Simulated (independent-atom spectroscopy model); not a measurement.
# Photoelectron survey of Cs₃AuO

Material: Cs₃AuO, density 5.422 g/cm³ (from a cell in the Crystallography Open Database). Simulated survey. Each area is atoms × Dirac-Hartree-Slater cross section × dipole angular factor (unpolarised light) × TPP-2M mean free path, with flat transmission and tabulated elemental binding energies, so there are no chemical shifts. The TPP-2M gap parameter is set to 0, which shortens the paths if the solid is an insulator. Listed are full shells bound by more than 14 eV, with kinetic energy above 150 eV and area above 1 % of the strongest (a doublet is listed only if both partners pass the cuts on binding and kinetic energy, and then whole if its stronger partner passes 1 %); Auger lines and the 2s levels of N, O and F are left out, and shallow levels are bands in real solids.

Conditions: photon energy 1253.6 eV, 45° between source and analyser.

Peaks as binding energy (eV) (assignment, relative intensity): 22.7 (Cs 5s, 1.1), 57.2 (Au 5p3/2, 2.2), 74.2 (Au 5p1/2, 0.88), 77.5 (Cs 4d5/2, 22.2), 79.8 (Cs 4d3/2, 15.3), 83.9 (Au 4f7/2, 26.1), 87.6 (Au 4f5/2, 20.4), 161.3 (Cs 4p3/2, 14.6), 172.4 (Cs 4p1/2, 7.0), 232.3 (Cs 4s, 5.5), 335.1 (Au 4d5/2, 21.0), 353.2 (Au 4d3/2, 14.2), 532.0 (O 1s, 4.5), 546.3 (Au 4p3/2, 8.2), 642.7 (Au 4p1/2, 2.5), 726.6 (Cs 3d5/2, 100.0), 740.5 (Cs 3d3/2, 67.8), 762.1 (Au 4s, 1.9), 1003.0 (Cs 3p3/2, 24.3), 1071.0 (Cs 3p1/2, 9.1).

Q: How do the shares of the listed intensity compare with the atomic fractions?

A: Cs: 72.4 % of the intensity, 60.0 % of the atoms; Au: 26.4 % of the intensity, 20.0 % of the atoms; O: 1.2 % of the intensity, 20.0 % of the atoms. Subshell cross sections and mean free paths differ from peak to peak.
